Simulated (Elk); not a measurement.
# Core levels of GdTl

```
Gd Tl
1.0
     3.81356    0.00000    0.00000
     0.00000    3.81356    0.00000
     0.00000    0.00000    3.81356
Gd Tl
1 1
Direct
  0.00000 0.00000 0.00000
  0.50000 0.50000 0.50000
```

Atoms are numbered in the order listed.

Structure from Materials Project entry mp-19966 (possibly hypothetical), not relaxed further.

Semilocal functionals without a Hubbard term describe localised f shells poorly; where the shell is localised, the real material differs.

Runs of this kind can end on a higher state of the open shell or of the magnetic order, so this needn't be the ground state of the method.

Level of theory: DFT, PBE, all-electron APW+lo, Dirac cores, scalar-relativistic bands (Elk 11.2.3 with local patches).

Numerical set-up: a Γ-centred 9×9×9 k mesh, Fermi–Dirac smearing of 0.0816 eV, R·Kmax = 8 on the mean sphere radius, lmax = 10, spin-polarised from start moments Gd1 up, ending with a cell moment of 7.18 μB; no run of a second program bears this one out, and levels, gaps and moments can depend on Elk's basis and start.

Levels are Kohn–Sham eigenvalues in eV below the Fermi level. Cores are solved by the Dirac equation on point nuclei, without Breit or QED terms; the bands are scalar-relativistic. These are initial-state values: measured binding energies are usually larger (except deep s levels of the heaviest atoms), while splittings and shifts carry over better.

Gd1 (sphere radius 2.80 bohr, 62.01 e inside): 1s 50046.0, 2s 8253.5, 2p1/2 7836.1, 2p3/2 7140.2, 3s 1824.30, 3p1/2 1643.57, 3p3/2 1500.80, 3d3/2 1189.05, 3d5/2 1157.94, 4s 361.93, 4p1/2 291.60, 4p3/2 259.85, 4d3/2 144.05, 4d5/2 138.32

Task: List the core levels of Tl2.

Result: 1s 85488.3, 2s 15205.2, 2p1/2 14592.8, 2p3/2 12526.8, 3s 3626.2, 3p1/2 3350.7, 3p3/2 2891.3, 3d3/2 2437.9, 3d5/2 2339.8, 4s 806.53, 4p1/2 687.90, 4p3/2 576.22, 4d3/2 382.95, 4d5/2 362.12, 4f5/2 112.64, 4f7/2 108.04, 5s 126.77.

Task: What are the spin–orbit splittings of the core shells of Tl2?

Result: 2p 2066.0 eV, 3p 459.4 eV, 3d 98.1 eV, 4p 111.7 eV, 4d 20.8 eV, 4f 4.6 eV.

The Elk run behind this (2 atoms in its input) took 5.4 min on one thread (processor not recorded). Launch command: `OMP_NUM_THREADS=1 elk`.
